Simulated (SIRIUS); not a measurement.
Runs of SIRIUS 7.10.0 on TaRu. It takes space group Cmmm (No. 65, orthorhombic). The conventional cell has a = 3.308 Å, b = 4.683 Å, c = 4.162 Å, α = 90.00°, β = 90.00°, γ = 90.00°. Ta (site symmetry mmm) is surrounded by 4 Ru at 2.66 Å and 4 Ta at 2.87 Å. Ru (site symmetry mmm) has 4 Ta at 2.66 Å and 4 Ru at 2.87 Å as nearest neighbours. The cell comes from a database or a generator and needn't be the stable form of this composition.

```tsv
potentials or basis	cell	k mesh	cutoff (eV)	radial cutoff for the potentials' integrals	gap on the mesh (eV)	pressure (GPa)
PseudoDojo 0.4.1 PBE standard (scalar relativistic)	as given	7 × 7 × 5	1152	6.5 bohr	none	-0.3
SPMS 1.0 PBE (norm-conserving)	as given	7 × 7 × 5	1152	6.5 bohr	none	-0.3
PseudoDojo 0.4.1 PBE standard (scalar relativistic)	atoms moved at random, drawn with an rms of 0.05 Å	10 × 10 × 7	1152	6.5 bohr	none	-0.1
PseudoDojo 0.5 PBE standard (scalar relativistic)	as given	7 × 7 × 5	1152	6.5 bohr	none	-0.3
GBRV 1.5 PBE (ultrasoft)	as given	7 × 7 × 5	557	-	none	(a)
SSSP 1.3.0 PBE efficiency	as given	7 × 7 × 5	828	-	none	-0.7
PseudoDojo 0.4 PBE stringent (scalar relativistic)	as given	7 × 7 × 5	1799	6.5 bohr	none	-0.5
in-house norm-conserving set, PBE (scalar relativistic)	as given	7 × 7 × 5	1152	6.5 bohr	none	-0.3
```

Alike in all rows: task single point; level PBE; no spin polarisation; smearing fermi-dirac 0.05 eV.

Estimate the missing entries.

(a) -1.6.

A k mesh can miss the band edges, and the runs leave out spin-orbit coupling on Ru, Ta.

A gap of «none» marks a metal or a gap under the smearing width.

The runs don't all hold the same shells in valence.

Run times: 8 timed runs behind this (PBE single point; inputs of 2 atoms) needed 35 s to 8 min of wall time each (median 70 s), on one thread of Arm Neoverse V2. The hosts were shared with other jobs.
